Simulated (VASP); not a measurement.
# Mg₂Ge, mode Grüneisen parameters at the zone centre: which settings are enough?

Mg₂Ge, Fm-3m (no. 225), 3 atoms in the cell. R2SCAN, mode Grueneisen parameters; PAW potentials Ge_d, Mg (PBE set). VASP 6.6.1.

Wanted: mode Grüneisen parameters within 0.05.

Geometry: relaxed with this functional.

The series start from Volume step (share): 0.01; Plane-wave cutoff (eV): 400; k mesh: 6x6x6; SCF threshold (eV): 1e-7; Precision mode: Accurate. Each series keeps the choices made before it, and each single choice may use up half of a tolerance. Times cover all steps of a run.

## Volume step (share)

| Volume step (share) | Mode Grüneisen parameters, largest deviation | Time (s) |
|---|---|---|
| 0.01 | 0.000 | 202 |
| 0.003 | 0.014 | 220 |
| 0.03 | 0.041 | 223 |
| 0.06 | 0.051 | 231 |

Chosen: 0.01; no other choice that stays within half of the tolerance saves 30 % of the time.

## Plane-wave cutoff (eV)

| Plane-wave cutoff (eV) | Mode Grüneisen parameters, largest deviation | Time (s) |
|---|---|---|
| 310 | 0.105 | 223 |
| 360 | 0.111 | 219 |
| 400 | 0.266 | 202 |
| 460 | 0.129 | 212 |
| 560 (reference) | 0.000 | 291 |

Chosen: 560; the next looser run is off by more than half of the tolerance, so convergence isn't shown beyond this value.

## k mesh

| k mesh | Mode Grüneisen parameters, largest deviation | Time (s) |
|---|---|---|
| 4x4x4 | 0.068 | 176 |
| 6x6x6 | 0.019 | 291 |
| 8x8x8 (reference) | 0.000 | 355 |

Chosen: 6x6x6, the loosest value from which every tighter one stays within half of the tolerance.

## SCF threshold (eV)

| SCF threshold (eV) | Mode Grüneisen parameters, largest deviation | Time (s) |
|---|---|---|
| 0.0001 | 0.383 | 133 |
| 1e-5 | 0.051 | 232 |
| 1e-6 | 0.001 | 243 |
| 1e-7 | 0.011 | 291 |
| 1e-8 (reference) | 0.000 | 429 |

Chosen: 1e-6.

## Precision mode

| Precision mode | Mode Grüneisen parameters, largest deviation | Time (s) |
|---|---|---|
| Accurate | 0.000 | 243 |
| Normal | 0.100 | 187 |
| Single | 0.398 | 239 |

Chosen: Accurate.

## All choices together

| Input | Mode Grüneisen parameters, largest deviation | Time (s) |
|---|---|---|
| program defaults, k mesh 4x4x4 (naive) | 0.224 | 29 |
| chosen settings | 0.020 | 243 |
| reference settings throughout | 0.000 | 588 |

The chosen settings stay within the tolerance of the reference run, but the reference itself isn't shown to be converged in: Plane-wave cutoff (eV).

Values of the reference run: Mode Grüneisen parameters: 1.53, 1.53, 1.53, 1.241, 1.241, 1.241.

## The input

INCAR:
```
SYSTEM = Mg2Ge
PREC = Accurate ; ENCUT = 560
EDIFF = 1E-6 ; ISMEAR = 0
SIGMA = 0.02 ; LREAL = .FALSE.
LASPH = .TRUE. ; ALGO = Normal
NELM = 120 ; LWAVE = .FALSE.
LCHARG = .FALSE. ; METAGGA = R2SCAN
LMIXTAU = .TRUE. ; KPAR = 4
IBRION = 6 ; NFREE = 2
POTIM = 0.015 ; NSW = 1
ISIF = 2
```

KPOINTS:
```
Automatic mesh
0
Gamma
  6 6 6
  0 0 0
```

POSCAR.step1:
```
GeMg2
 1.0000000000000000
     0.0000000000000000    3.1679032054398499    3.1679032054398499
     3.1679032054398499    0.0000000000000000    3.1679032054398499
     3.1679032054398499    3.1679032054398499    0.0000000000000000
 Ge  Mg
   1   2
Direct
  0.0000000000000000  0.0000000000000000 -0.0000000000000000
  0.7500000000000001  0.7500000000000001  0.7499999999999999
  0.2500000000000001  0.2500000000000001  0.2499999999999999
```

POSCAR.step2:
```
GeMg2
 1.0000000000000000
     0.0000000000000000    3.1785338327818740    3.1785338327818740
     3.1785338327818740    0.0000000000000000    3.1785338327818740
     3.1785338327818740    3.1785338327818740    0.0000000000000000
 Ge  Mg
   1   2
Direct
  0.0000000000000000  0.0000000000000000 -0.0000000000000000
  0.7500000000000000  0.7500000000000000  0.7500000000000001
  0.2500000000000000  0.2500000000000000  0.2500000000000000
```

POSCAR.step3:
```
GeMg2
 1.0000000000000000
     0.0000000000000000    3.1890938234224988    3.1890938234224988
     3.1890938234224988    0.0000000000000000    3.1890938234224988
     3.1890938234224988    3.1890938234224988    0.0000000000000000
 Ge  Mg
   1   2
Direct
  0.0000000000000000  0.0000000000000000 -0.0000000000000000
  0.7500000000000001  0.7500000000000001  0.7499999999999999
  0.2500000000000001  0.2500000000000001  0.2499999999999999
```

Commands (each step's output is kept before the next begins):
```
cat potpaw_PBE.64/Ge_d/POTCAR potpaw_PBE.64/Mg/POTCAR > POTCAR
cp POSCAR.step1 POSCAR
mpirun -np 4 vasp_std > vasp.out
rm WAVECAR CHG
cp POSCAR.step2 POSCAR
mpirun -np 4 vasp_std > vasp.out
rm WAVECAR CHG
cp POSCAR.step3 POSCAR
mpirun -np 4 vasp_std > vasp.out
```

Limits: the long-range field of polar modes isn't in these frequencies, so the longitudinal modes come out as transverse ones; the cell was relaxed beforehand at a higher cutoff and on a dense mesh; whether these settings would do for relaxing it wasn't tried.

The chosen input took VASP 6.6.1 243 s on 4 cores (Intel Xeon 6975P-C (Granite Rapids)), a shared host.

## An input that fails: cutoff far too low

It runs to its end, but against the unchanged starting input it is off by 0.787 in the mode Grüneisen parameters.

Changes against the starting input:
```
(all steps)
- ENCUT = 400
+ ENCUT = 190
```
